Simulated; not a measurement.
BeNi:

```
CELL_PARAMETERS angstrom
2.58700 0.00000 0.00000
0.00000 2.58700 0.00000
0.00000 0.00000 2.58700
ATOMIC_POSITIONS crystal
Ni 0.50000 0.50000 0.50000
Be 0.00000 0.00000 0.00000
```

The cell comes from a database or a generator and needn't be the stable form of this composition.

- Program: an electronic-structure code
- Task: single point
- Functional: PBEsol
- Potentials or basis: all-electron LAPW, scalar-relativistic
- Cutoff: 283 eV (chosen from the basis error)
- Basis error allowed: 0.001 eV/atom
- k mesh: 10 × 10 × 10
- Occupations: fermi-dirac, width 0.05 eV
- Spin: collinear spin, ferromagnetic start
- Starting moments: [1.0, 0.0] μB

On this cell: pressure -0.7 GPa; largest force zero by symmetry; net moment 0.00 μB per cell; band gap on the k mesh none (metal or under the smearing width).

The same run follows on a disturbed copy (atoms moved at random, drawn with an rms of 0.05 Å):

```
CELL_PARAMETERS angstrom
2.58700 0.00000 0.00000
0.00000 2.58700 0.00000
0.00000 0.00000 2.58700
ATOMIC_POSITIONS crystal
Ni 0.50299 0.51025 0.51094
Be 0.01814 0.01334 0.98009
```

Problem. What changes?

Solution. The energy (extrapolated to zero smearing) moves by +14.3 meV/atom; pressure -0.1 GPa; largest force 0.635 eV/Å; net moment 0.00 μB per cell; band gap on the k mesh none (metal or under the smearing width).

Forces on the atoms (eV/Å):
```
Ni   0.282  0.058 -0.566
Be  -0.282 -0.058  0.566
```

Stress tensor (GPa, compression positive):
```
 0.04  0.06 -0.57
 0.06  0.20 -0.12
-0.57 -0.12 -0.50
```

Caveats: the starting moments weren't kept.

Of two timed runs behind this (PBEsol single point; inputs of 2 atoms), the shorter needed 10 s of wall time and the longer 2 min, on 2 threads of Arm Neoverse V1. Launch command: `dft run input.yaml --threads 2 --pin off --max-ram 6144MiB --backend cpu --events-out ev --progress --plain --runs-dir out`. The hosts were shared, and the program was a development build.
